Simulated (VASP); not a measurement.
# Si in VASP: notebook, part 2 of 2

VASP 6.6.1. The steps go on from the part before.

### Step 4. Relaxation of cell and atoms, PBE

INCAR reads:

```
ALGO = Normal ; EDIFF = 1E-6
EDIFFG = -0.01 ; ENCUT = 600
GGA = PE ; IBRION = 2
ISIF = 3 ; ISMEAR = 0
LASPH = True ; LCHARG = False
LREAL = False ; LWAVE = False
NELM = 60 ; NSW = 100
PREC = Accurate ; SIGMA = 0.1
```

KPOINTS reads:

```
k-points
0
Gamma
  10 10 6
```

POSCAR reads:

```
Si
1.0
    2.8019561825     -2.5369500424      0.0000000000
    2.8019561825      2.5369500424      0.0000000000
    0.0000000000      0.0000000000      7.0006771486
Si
6
Direct
    0.0620356837      0.3719037042      0.2500000000
    0.9379643163      0.6280962958      0.7500000000
    0.5000000000      0.5000000000      0.5000000000
    0.5000000000      0.5000000000      0.0000000000
    0.6280962958      0.9379643163      0.2500000000
    0.3719037042      0.0620356837      0.7500000000
```

Potentials or basis: VASP PAW PBE potentials, release 64 (Si).

The run is started by

```bash
> cat potpaw_PBE.64/Si/POTCAR > POTCAR
> mpirun -np 1 vasp_std > vasp.out
```

OUTCAR:

```text
EDIFF = 1E-6
   EDIFFG = -0.01
   ENCUT = 600
   GGA = PE
   IBRION = 2
   ISIF = 3
   ISMEAR = 0
   LASPH = True
   LREAL = False
   NELM = 60
   NSW = 100
   PREC = Accurate

 ion  position               nearest neighbor table
   1  0.062  0.372  0.250-   5 2.43   4 2.49   3 2.49   5 2.56   5 2.56   3 2.76   4 2.76
   2  0.938  0.628  0.750-   6 2.43   4 2.49   3 2.49   6 2.56   6 2.56   4 2.76   3 2.76
   3  0.500  0.500  0.500-   1 2.49   2 2.49   5 2.49   6 2.49   1 2.76   6 2.76   5 2.76   2 2.76

   4  0.500  0.500  0.000-   1 2.49   2 2.49   5 2.49   6 2.49   1 2.76   6 2.76   5 2.76   2 2.76

   5  0.628  0.938  0.250-   1 2.43   3 2.49   4 2.49   1 2.56   1 2.56   4 2.76   3 2.76
   6  0.372  0.062  0.750-   2 2.43   3 2.49   4 2.49   2 2.56   2 2.56   3 2.76   4 2.76

  LATTYP: Found a base centered orthorhombic cell.
 ALAT       =     5.0739000848
 B/A-ratio  =     1.1044585568
 C/A-ratio  =     1.3797428076

  Lattice vectors:

 A1 = (  -2.8019561825,  -2.5369500424,   0.0000000000)
 A2 = (   2.8019561825,  -2.5369500424,   0.0000000000)
 A3 = (   0.0000000000,   0.0000000000,   7.0006771486)

Analysis of symmetry for initial positions (statically):
=====================================================================
 Subroutine PRICEL returns:
 Original cell was already a primitive cell.

 Routine SETGRP: Setting up the symmetry group for a
 base centered orthorhombic supercell.

 Subroutine GETGRP returns: Found  8 space group operations
 (whereof  4 operations were pure point group operations)
 out of a pool of  8 trial point group operations.

The static configuration has the point symmetry C_2h.
 The point group associated with its full space group is D_2h.

Analysis of symmetry for dynamics (positions and initial velocities):
=====================================================================
 Subroutine PRICEL returns:
 Original cell was already a primitive cell.

 Routine SETGRP: Setting up the symmetry group for a
 base centered orthorhombic supercell.

 Subroutine GETGRP returns: Found  8 space group operations
 (whereof  4 operations were pure point group operations)
 out of a pool of  8 trial point group operations.

The dynamic configuration has the point symmetry C_2h.
 The point group associated with its full space group is D_2h.

 Subroutine INISYM returns: Found  8 space group operations
 (whereof  4 operations are pure point group operations),
 and found     1 'primitive' translations

----------------------------------------------------------------------------------------

                                     Primitive cell

  volume of cell :      99.5275

  direct lattice vectors                    reciprocal lattice vectors
     2.801956183 -2.536950042  0.000000000     0.178446759 -0.197087050  0.000000000
     2.801956183  2.536950042  0.000000000     0.178446759  0.197087050  0.000000000
     0.000000000  0.000000000  7.000677149     0.000000000  0.000000000  0.142843325

  length of vectors
     3.779824595  3.779824595  7.000677149     0.265869425  0.265869425  0.142843325

  position of ions in fractional coordinates (direct lattice)
     0.062035684  0.371903704  0.250000000
     0.937964316  0.628096296  0.750000000
     0.500000000  0.500000000  0.500000000
     0.500000000  0.500000000  0.000000000
     0.628096296  0.937964316  0.250000000
     0.371903704  0.062035684  0.750000000

  ion indices of the primitive-cell ions
   primitive index   ion index
[... 60 lines left out ...]
   k-points           NKPTS =    124   k-points in BZ     NKDIM =    124   number of bands    NBANDS=     16
   number of dos      NEDOS =    301   number of ions     NIONS =      6
   total plane-waves  NPLWV =  50400
   dimension x,y,z NGX =    30 NGY =   30 NGZ =   56
   dimension x,y,z NGXF=    60 NGYF=   60 NGZF=  112
   ions per type =               6
   NGX,Y,Z   is equivalent  to a cutoff of  13.19, 13.19, 13.30 a.u.
   NGXF,Y,Z  is equivalent  to a cutoff of  26.39, 26.39, 26.60 a.u.
 SYSTEM =  unknown system
   PREC   = accura    normal or accurate (medium, high low for compatibility)
   ISTART =      0    job   : 0-new  1-cont  2-samecut
   ICHARG =      2    charge: 1-file 2-atom 10-const
   ISPIN  =      1    spin polarized calculation?
   LNONCOLLINEAR =      F non collinear calculations
   LSORBIT =      F    spin-orbit coupling
   LASPH  =      T    aspherical Exc in radial PAW
   ENCUT  =  600.0 eV  44.10 Ry    6.64 a.u.   7.55  7.55 13.98*2*pi/ulx,y,z
   NELM   =     60;   NELMIN=  2; NELMDL= -5     # of ELM steps
   EDIFF  = 0.1E-05   stopping-criterion for ELM
   LREAL  =      F    real-space projection
   EDIFFG = -.1E-01   stopping-criterion for IOM
   NSW    =    100    number of steps for IOM
   IBRION =      2    ionic relax: 0-MD 1-quasi-New 2-CG
   NFREE  =      1    steps in history (QN), initial steepest desc. (CG)
   ISIF   =      3    stress and relaxation
   ISYM   =      2    0-nonsym 1-usesym 2-fastsym
   POTIM  = 0.5000    time-step for ionic-motion
   TEBEG  =    0.0;   TEEND  =   0.0 temperature during run
   PSTRESS=    0.0 pullay stress
   NELECT =      24.0000    total number of electrons
   NUPDOWN=      -1.0000    fix difference up-down
   EMIN   =  10.00;   EMAX   =-10.00  energy-range for DOS
   EFERMI =   0.00;   METHOD = LEGACY
   ISMEAR =     0;   SIGMA  =   0.10  broadening in eV -4-tet -1-fermi 0-gaus
   EFERMI_NEDOS =   21; number of points for ismear=-14 and -15
   IALGO  =     38    algorithm
   IMIX   =      4    mixing-type and parameters
     AMIX     =   0.40;   BMIX     =  1.00
     AMIX_MAG =   1.60;   BMIX_MAG =  1.00
  volume/ion in A,a.u.               =      16.59       111.94
  Fermi-wavevector in a.u.,A,eV,Ry     =   1.018976  1.925586 14.127106  1.038313
  Thomas-Fermi vector in A             =   2.152464
   LORBIT       =      0    0 simple, 1 ext, 2 COOP (PROOUT), +10 PAW based schemes
   GGA     = PE    functional components
   LHFCALC =     F    Hartree Fock is set to
   AEXX    =    0.0000 exact exchange contribution
   IVDW    =     0    specifies the selected vdW correction
   LEPSILON=     F    determine dielectric tensor
   LRPA    =     F    only Hartree local field effects (RPA)
 conjugate gradient relaxation of ions
 non-spin polarized calculation
 Gauss-broadening in eV      SIGMA  =   0.10
  energy-cutoff  :      600.00
  volume of cell :       99.53
 maximum number of plane-waves:      3349
   NGX = 15   NGY = 15   NGZ = 27

--------------------------------------- Ionic step        1  -------------------------------------------

 number of electron      24.0000001 magnetization

 Free energy of the ion-electron system (eV)
  ---------------------------------------------------
  ext. energy  EPLUGINS =         0.00000000
  ---------------------------------------------------
  free energy    TOTEN  =       -29.94315241 eV

  energy without entropy =      -29.93134748  energy(sigma->0) =      -29.93724995

------------------------ aborting loop because EDIFF is reached ----------------------------------------

  FORCE on cell =-STRESS in cart. coord.  units (eV):
  Direction    XX          YY          ZZ          XY          YZ          ZX
  --------------------------------------------------------------------------------------
  -------------------------------------------------------------------------------------
  Total       -1.6473156      0.2996392      0.8362912      0.0000000     -0.0000000      0.0000000
  in kB      -26.5182025      4.8235408     13.4624713      0.0000000     -0.0000000      0.0000000
  external PRESSURE =      -2.7440635 kB  Pullay stress =       0.0000000 kB
[... 187 lines left out ...]
--------------------------------------- Ionic step        6  -------------------------------------------

 number of electron      24.0000001 magnetization

 Free energy of the ion-electron system (eV)
  ---------------------------------------------------
  ext. energy  EPLUGINS =         0.00000000
  ---------------------------------------------------
  free energy    TOTEN  =       -29.96203355 eV

  energy without entropy =      -29.95169041  energy(sigma->0) =      -29.95686198

 E-fermi :   8.1348     XC(G=0): -10.4445

 val. band max:        8.1333287638   @ k =   0.4000   0.1000   0.0000
 cond. band min:       8.1377420618   @ k =   0.5000   0.4000   0.0000
 fundamental gap:      0.0044132980
 Fermi energy:         8.1348163238

 k-point     1 :       0.0000    0.0000    0.0000
  band No.  band energies     occupation
      1      -5.3589      2.00000
      2      -3.3526      2.00000
      3      -1.4836      2.00000
      4       3.8288      2.00000
      5       4.2851      2.00000
      6       4.5458      2.00000
[... 433 lines left out ...]
      3      -0.2961      2.00000
      4       0.3344      2.00000
      5       1.0690      2.00000
      6       1.7034      2.00000
[... 8 lines left out ...]
     15      10.3831      0.00000
     16      11.8939      0.00000

 [... further k-points ...]
[... 5 lines left out ...]
  --------------------------------------------------------------------------------------
  -------------------------------------------------------------------------------------
  Total       -0.0170115      0.0038567     -0.0169079      0.0000000     -0.0000000      0.0000000
  in kB       -0.2739750      0.0621131     -0.2723071      0.0000000     -0.0000000      0.0000000
  external PRESSURE =      -0.1613896 kB  Pullay stress =       0.0000000 kB
[... 21 lines left out ...]
  FREE ENERGIE OF THE ION-ELECTRON SYSTEM (eV)
  ---------------------------------------------------
  free  energy   TOTEN  =       -29.9620335546 eV

  energy  without entropy=      -29.9516904141  energy(sigma->0) =      -29.95686198

 reached required accuracy - stopping structural energy minimisation
```

It took 9.9 min on 1 thread of Intel Xeon Platinum 8259CL at 2.50GHz (Skylake/Cascade Lake), shared host; peak memory 0.33 GiB.

What came out:

```yaml
Free_energy: -29.9620 eV
Relaxed_volume: 16.58 Å³/atom
Relaxed_cell: a = 3.757 Å, b = 3.757 Å, c = 7.068 Å, α = 90.00°, β = 90.00°, γ = 85.55°
Space_group_after_relaxing_to_0.05_Å: Cmcm (No. 63)
Energy_gained_by_relaxing: 3.1 meV/atom
Ionic_steps: 6
Pressure_after_relaxing: 0.0 GPa
Band_gap_on_the_k_mesh: zero (band 12 reaches 9.05 eV, above the bottom of band 13 at 6.83 eV)
```

Forces on the atoms (eV/Å):
```
Si   0.003  0.000  0.000
Si  -0.003  0.000  0.000
Si   0.000  0.000  0.000
Si   0.000  0.000  0.000
Si  -0.003  0.000  0.000
Si   0.003  0.000  0.000
```

The path:
```tsv
step	energy change (eV)	largest force (eV/Å)	pressure (GPa)	volume (Å³)
1	0.0000	0.0923	-0.27	99.53
2	-0.0176	0.0275	0.26	99.11
3	-0.0179	0.0486	0.35	99.05
4	-0.0188	0.0200	-0.08	99.55
5	-0.0188	0.0201	-0.08	99.55
6	-0.0189	0.0027	-0.02	99.48
```

Final structure:
```xyz
6
Lattice="2.7580 -2.5516 0.0000 2.7580 2.5516 0.0000 0.0000 0.0000 7.0680" Properties=species:S:1:pos:R:3 pbc="T T T"
Si    1.1952    0.7910    1.7670
Si    4.3209   -0.7910    5.3010
Si    2.7580    0.0000    3.5340
Si    2.7580    0.0000    7.0680
Si    4.3209    0.7910    1.7670
Si    1.1952   -0.7910    5.3010
```

### Step 5. Summary

| task | cell | k mesh | cutoff (eV) | gap on the mesh (eV) | pressure (GPa) | relaxed volume (Å³/atom) |
| --- | --- | --- | --- | --- | --- | --- |
| single point | a = 3.758, b = 3.758, c = 7.068 Å, angles 90.0, 90.0, 85.6°, 6 atoms | 10 × 10 × 6 | 520 | none | -0.1 | - |
| relaxation of cell and atoms | relaxed from a = 4.234, b = 7.420, c = 4.251 Å, angles 90.0, 115.9, 90.0°, 6 atoms | 4 × 4 × 4 | 600 | none | 0.0 | 16.57 |
| relaxation of cell and atoms | relaxed from a = 3.780, b = 3.780, c = 7.001 Å, angles 90.0, 90.0, 84.3°, 6 atoms | 10 × 10 × 6 | 600 | none | 0.0 | 16.58 |

Alike in all rows: level PBE; potentials or basis VASP PAW PBE potentials, release 64 (Si); no spin polarisation; smearing gaussian 0.1 eV.

Caveats: some runs use coarse meshes; the volume moved by over 15 % at a fixed basis, so the end points are rough (some runs).

Total energies depend on the potentials used, so only differences within one code and one set of settings carry meaning.
